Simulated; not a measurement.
WO3: the effect of strain

WO3:

```
W O
1.0
     5.35613    0.00000    0.00000
     0.00000    5.30310    0.00000
     0.00000    0.00000    3.93480
W O
2 6
Direct
  0.00000 0.50000 0.06640
  0.50000 0.00000 0.93360
  0.00000 0.50000 0.50600
  0.50000 0.00000 0.49400
  0.25000 0.25000 0.00000
  0.75000 0.25000 0.00000
  0.75000 0.75000 0.00000
  0.25000 0.75000 0.00000
```

The cell isn't the ideal one: strained by +1 %.

Alike in all runs:

```yaml
Program: an electronic-structure code
Task: single point
Functional: PBE
Potentials_or_basis: built-in PAW
Cutoff: "420 eV (not typed: the program's choice for these potentials)"
k_mesh: 4 × 4 × 5
Occupations: fermi-dirac, width 0.05 eV
Spin: no spin polarisation
```

```tsv
strain	gap on the mesh (eV)	pressure (GPa)	largest force (eV/Å)
0.01	?	?	?
0.02	0.60	2.8	1.01
0.04	0.53	-1.5	1.25
```

Question: What does the run with strain 0.01 give?

Answer: gap on the mesh 0.62 eV; pressure 5.2 GPa; largest force 1.02 eV/Å.

Caveats: odd divisions of the mesh miss points on the zone boundary, where band edges often lie, so the gap on the mesh can be too wide; spin-orbit coupling is left out, which moves the levels of the heavy elements; the cell was measured hot, at 1200 K; forces of over 1 eV/Å show positions far from the minimum, so gaps and moduli don't describe the material at rest.

A k mesh can miss the band edges.

Run times: 3 timed runs behind this (PBE single point; inputs of 8 atoms) needed 2.1 to 2.5 s of wall time each, on 4 threads of Arm Neoverse V1. Launch command: `dft run input.yaml --threads 4 --pin off --max-ram 11264MiB --backend cpu --events-out ev --progress --plain --runs-dir out`. The hosts were shared, so the times are rough. The program was a development build.
